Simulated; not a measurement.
Density of states of Zr₂AlC (P6_3/mmc, a = 3.290 Å, b = 3.290 Å, c = 14.516 Å, α = 90.00°, β = 90.00°, γ = 120.00°), in states per eV and primitive cell, averaged over bins of 0.4 eV. All numbers below come from an electronic-structure code, DFT PBEsol, scalar-relativistic, plane waves, PAW.

Settings: cutoff 420 eV, Γ-centred mesh 12×12×4 on the computed 8-atom cell, Gaussian smearing of 0.10 eV; no spin polarisation.

The cell is relaxed at this level. The states (both spins) are summed by tetrahedra on a 18×18×6 mesh at the self-consistent density. Energies are bin centres; the table starts no lower than −8 eV and ends at 6 eV, or lower where the solved bands end.

It is a metal at this level.

| E − E_F (eV) | total | Zr 4d | Al 3p | C 2p | Al 3s |
| --- | --- | --- | --- | --- | --- |
| -6.85 | 0.30 | 0.01 | 0.02 | 0.01 | 0.16 |
| -6.45 | 1.05 | 0.08 | 0.15 | 0.02 | 0.55 |
| -6.05 | 1.10 | 0.13 | 0.26 | 0.02 | 0.47 |
| -5.65 | 1.09 | 0.17 | 0.29 | 0.04 | 0.40 |
| -5.25 | 1.14 | 0.21 | 0.30 | 0.07 | 0.36 |
| -4.85 | 1.41 | 0.34 | 0.32 | 0.18 | 0.34 |
| -4.45 | 2.38 | 0.77 | 0.33 | 0.60 | 0.29 |
| -4.05 | 3.32 | 1.17 | 0.31 | 1.08 | 0.23 |
| -3.65 | 5.41 | 1.96 | 0.35 | 1.82 | 0.61 |
| -3.25 | 4.27 | 1.60 | 0.24 | 1.40 | 0.67 |
| -2.85 | 5.07 | 1.93 | 0.16 | 2.41 | 0.20 |
| -2.45 | 13.48 | 5.31 | 0.54 | 6.70 | 0.45 |
| -2.05 | 0.40 | 0.11 | 0.16 | 0.06 | 0.04 |
| -1.65 | 1.91 | 0.65 | 0.84 | 0.16 | 0.15 |
| -1.25 | 6.19 | 3.52 | 1.71 | 0.32 | 0.21 |
| -0.85 | 7.47 | 4.18 | 2.22 | 0.40 | 0.14 |
| -0.45 | 7.26 | 3.89 | 2.29 | 0.39 | 0.11 |
| -0.05 | 2.73 | 2.03 | 0.40 | 0.09 | 0.07 |
| 0.35 | 2.70 | 2.13 | 0.30 | 0.06 | 0.04 |
| 0.75 | 2.81 | 2.19 | 0.35 | 0.11 | 0.02 |
| 1.15 | 2.68 | 2.09 | 0.31 | 0.14 | 0.01 |
| 1.55 | 3.52 | 2.81 | 0.31 | 0.17 | 0.06 |
| 1.95 | 4.23 | 3.02 | 0.46 | 0.30 | 0.19 |
| 2.35 | 5.86 | 4.27 | 0.62 | 0.37 | 0.13 |
| 2.75 | 5.32 | 4.05 | 0.52 | 0.26 | 0.10 |
| 3.15 | 5.86 | 4.05 | 0.63 | 0.40 | 0.24 |
| 3.55 | 5.16 | 3.48 | 0.62 | 0.47 | 0.16 |
| 3.95 | 6.72 | 4.96 | 0.59 | 0.49 | 0.12 |
| 4.35 | 6.74 | 4.62 | 0.67 | 0.62 | 0.28 |
| 4.75 | 5.21 | 3.04 | 0.76 | 0.43 | 0.45 |
| 5.15 | 5.75 | 3.46 | 0.81 | 0.44 | 0.39 |
| 5.55 | 6.24 | 3.41 | 0.76 | 0.54 | 0.47 |

The columns after the total are the main Löwdin projections on the occupied valence shells of the potentials; 4 others are left out. The rest of the total lies in those, in shells that are empty in the free atom, which aren't projected, and between the atoms.

Whether Zr2AlC exists in this form wasn't checked.

Cost: 1 run of about 2.3 core-minutes, on Arm Neoverse V1 (shared hosts).